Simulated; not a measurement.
Runs of the program on CrBr2. It takes space group C2/m (No. 12, monoclinic). Conventional cell: a = 7.489 Å, b = 3.662 Å, c = 6.507 Å, α = 90.00°, β = 96.41°, γ = 90.00°. Around Br (site symmetry m) lie 2 Cr at 2.55 Å. Cr (site symmetry 2/m) has 4 Br at 2.55 Å as nearest neighbours. The cell is a database's computed one.

```tsv
task	level	cell	k mesh	cutoff (eV)	smearing	points for each segment of the path	mesh quality	gap on the mesh (eV)	pressure (GPa)	moment (μB)	largest force (eV/Å)
band structure	r2SCAN	as given	8 × 8 × 4	500	fermi-dirac 0.05 eV	14	not flagged	1.07	(a)	4.00	0.10
relaxation of cell and atoms	BLYP	relaxed	8 × 8 × 4	420	fermi-dirac 0.05 eV	-	not flagged	(b)	0.0	4.00	0.01
single point	PBE	as given	8 × 8 × 4	420	gaussian 0.012 eV	-	not flagged	0.51	-0.2	4.00	0.14
band structure	r2SCAN50	as given	4 × 4 × 2	500	fermi-dirac 0.05 eV	4	coarse	7.42	-0.2	4.00	0.11
Born charges and dielectric tensor	PBE	as given	8 × 8 × 4	420	gaussian 0.01 eV	-	not flagged	0.51	-	4.00	-
```

Alike in all rows: potentials or basis built-in PAW; spin collinear, ferromagnetic start.

Q: Estimate the missing entries.

A: (a) -0.7; (b) 1.17.

Caveats: some runs use coarse meshes; the PAW data sets come from PBE, with cores solved anew for the run's functional, which leaves a small shift of forces and pressure (some runs); the magnetic or orbital state may not be the lowest (some runs); this functional lacks dispersion, which binds the layers, so the pressure and a relaxed spacing across them are unreliable (some runs); the plane-wave basis is chosen anew once the cell has moved, so the energies of steps on either side of that aren't comparable (some runs); this functional lacks dispersion, which binds the layers, so the pressure and a relaxed spacing across them are unreliable, and here the layers came unbound (some runs); the thresholds are loose for stress (some runs).

A k mesh can miss the band edges, and the runs leave out spin-orbit coupling on Br.

Cost: 5 timed runs behind this (inputs of 3 atoms) needed 19 s to 12 min of wall time each (median 62 s), on 1 to 2 threads of various AMD EPYC and Intel Xeon processors. Among them: PBE single point, 19 s on one thread; r2SCAN band structure, 20 s on 2 threads; BLYP cell relaxation, 1.8 min on 2 threads; r2SCAN50 band structure, 12 min on 2 threads. The times give a sense of scale, and aren't a controlled comparison. The hosts were shared, so the times are rough. The program was a development build.
